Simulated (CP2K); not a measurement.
Al:

```
Al
1.0
     2.86351    0.00000    0.00000
     1.43175    2.47987    0.00000
     1.43175    0.82662    2.33804
Al
1
Direct
  0.00000 0.00000 0.00000
```

| Property | Result |
| --- | --- |
| Program | CP2K 2026.2 |
| Task | relaxation of cell and atoms |
| Functional | RPBE |
| Dispersion | D4 |
| Potentials or basis | POTENTIAL_UZH Al GTH-PBE-q3; TZVP-MOLOPT-PBE-GTH basis |
| Density cutoff | 6123 eV |
| k mesh | 11 × 11 × 11 |
| Occupations | fermi-dirac, width 0.05 eV |
| Spin | no spin polarisation |

At the start: pressure -6.8 GPa; volume 16.60 Å³/atom.

Task: How do energy, volume and symmetry change on relaxing?

Result: Over 6 steps the energy falls by 30.9 meV/atom and the volume is 15.23 Å³/atom (-8.3 %); space group R-3m (No. 166, to 0.05 Å).

Step by step:
| step | energy change (eV) | largest force (eV/Å) | volume (Å³) |
| --- | --- | --- | --- |
| 1 | 0.0000 | 0.0000 | 16.60 |
| 2 | -0.0023 | 0.0000 | 16.55 |
| 3 | -0.0296 | 0.0000 | 15.03 |
| 4 | -0.0309 | 0.0000 | 15.26 |
| 5 | -0.0309 | 0.0000 | 15.23 |
| 6 | -0.0309 | 0.0000 | 15.23 |

Final structure:
```
Al
1.0
     2.80009    0.00000    0.00000
     1.43173    2.40664    0.00000
     1.43173    0.82660    2.26037
Al
1
Direct
  0.00000 0.00000 0.00000
```

Caveat: the potentials were made for another functional, which shifts forces and pressure; the basis of atomic orbitals isn't converged, which shifts pressures, moduli and gaps; the run breaks the cell's symmetry a little; pairwise dispersion overbinds metals, which lowers pressure and volume.

Run time: the RPBE+D4 cell relaxation behind this took 3 min on one thread of Arm Neoverse V2. The command was `OMP_NUM_THREADS=1 cp2k.psmp -i al_vcrelax.inp -o al_vcrelax.out`. The host was shared with other jobs, which can slow a run.
